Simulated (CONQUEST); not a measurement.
The system is ZnO (zincite).

```
CELL_PARAMETERS angstrom
3.24931 0.00000 0.00000
0.00000 5.20571 0.00000
0.00000 0.00000 5.62797
ATOMIC_POSITIONS crystal
Zn 0.00653 0.99235 0.33478
Zn 0.50653 0.99235 0.83478
Zn 0.49192 0.51416 0.15967
Zn 0.99192 0.51416 0.65967
O 0.01070 0.88788 0.66585
O 0.51070 0.88788 0.16585
O 0.49482 0.38486 0.84030
O 0.99482 0.38486 0.34031
```

The cell isn't the ideal one: atoms moved at random, drawn with an rms of 0.05 Å.

Base run:

- Program: CONQUEST 1.3
- Functional: PBE
- Potentials or basis: PseudoDojo NC PBE, SZP, grid cutoff 150 Ha
- k mesh: 8 × 5 × 5
- Occupations: fermi-dirac, width 0.05 eV
- Spin: no spin polarisation

Its results: band gap on the k mesh 0.88 eV; pressure 10.8 GPa; largest force 1.193 eV/Å.

Task: The run is repeated on the same cell with these changes: potentials or basis from PseudoDojo NC PBE, SZP, grid cutoff 150 Ha to PseudoDojo NC PBE, DZP, grid cutoff 150 Ha. What comes out?

Result: Band gap on the k mesh 0.85 eV; pressure 9.0 GPa; largest force 1.116 eV/Å.

Caveats: the basis of atomic orbitals isn't converged, which shifts pressures, moduli and gaps; the atomic basis is small (some runs); an odd mesh through Γ misses points on the zone boundary, where band edges often lie (some runs); the box holds several primitive cells, so bands are folded and the points are those of the box's own zone (some runs).

Timing: of two timed runs behind this (PBE single point), the shorter needed 51 s of wall time and the longer 2 min, on one thread of Intel Xeon Platinum 8488C (Sapphire Rapids). Launch command: `Conquest`. The hosts were shared with other jobs.
